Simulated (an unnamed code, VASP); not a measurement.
# InAs in VASP and in the unnamed code

File INCAR:

```
ALGO = Fast
EDIFF = 1E-6
ENCUT = 520
GGA = PS
ISIF = 2
ISMEAR = 0
LASPH = T
LCHARG = F
LREAL = F
LWAVE = F
NBANDS = 26
NELM = 100
PREC = Accurate
SIGMA = 0.1
```

Contents of KPOINTS:

```
k-points
0
Gamma
  9 9 6
```

File POSCAR:

```
InAs
1.0
    4.3113997005      0.0000000000      0.0000000000
   -2.1556998503      3.7337816665      0.0000000000
    0.0000000000      0.0000000000      7.0887855800
In As
2 2
Direct
    0.6666666700      0.3333333300      0.5005881400
    0.3333333300      0.6666666700      0.0005881400
    0.6666666700      0.3333333300      0.8749118600
    0.3333333300      0.6666666700      0.3749118600
```

Input for the unnamed code:

```yaml
crystal:
  lattice:
    - [4.3113997005, 0.0, 0.0]
    - [-2.1556998503, 3.7337816665, 0.0]
    - [0.0, 0.0, 7.08878558]
  atoms:
    - { symbol: In, position: [0.66666667, 0.33333333, 0.50058814] }
    - { symbol: In, position: [0.33333333, 0.66666667, 0.00058814] }
    - { symbol: As, position: [0.66666667, 0.33333333, 0.87491186] }
    - { symbol: As, position: [0.33333333, 0.66666667, 0.37491186] }
basis:
  ecutwfc: 520
kpoints:
  mp_grid: { grid: [9, 9, 6] }
hamiltonian:
  xc: pbesol
  pseudopotentials: { kind: paw }
scf:
  occupations: { method: gaussian, width: 0.1 }
output:
  forces: true
  stress: true
  eigenvalues: true
```

Alike in both runs: task single point; functional PBEsol; k mesh 9 × 9 × 6; occupations gaussian, width 0.1 eV; no spin polarisation.

|  | VASP | unnamed code |
| --- | --- | --- |
| version | VASP 6.6.1 | unnamed code |
| potentials or method | VASP PAW PBE potentials, release 64 (In_d, As) | scalar-relativistic, plane waves, PAW |
| plane-wave cutoff (eV) | 520 | 520 |
| valence electrons in the cell | 36 | 56 |

|  | VASP | unnamed code | unnamed code less VASP |
| --- | --- | --- | --- |
| gap on the k mesh at the Fermi level (eV) | none | none | - |
| pressure (GPa) | -0.7 | -0.7 | -0.01 |

A gap of «none» marks a metal or a gap that the smearing closes. With one functional, cell and mesh, what is left measures potentials, basis and numerics. The two sets of potentials don't hold the same shells in valence.

Caveats: the PAW data sets were made with another functional, which shifts forces and pressure a little (VASP).

Run times:

- unnamed code: 15 s of wall time on 1 thread of an Intel Xeon at 2.7 GHz, started by `dft run input.yaml --threads 1 --pin off --max-ram 3072MiB --backend cpu --events-out ev --progress --plain --runs-dir out`.

Each run was timed once on a host shared with other jobs, which can slow it. A run may also have computed things that aren't shown. The unnamed code was a development build.
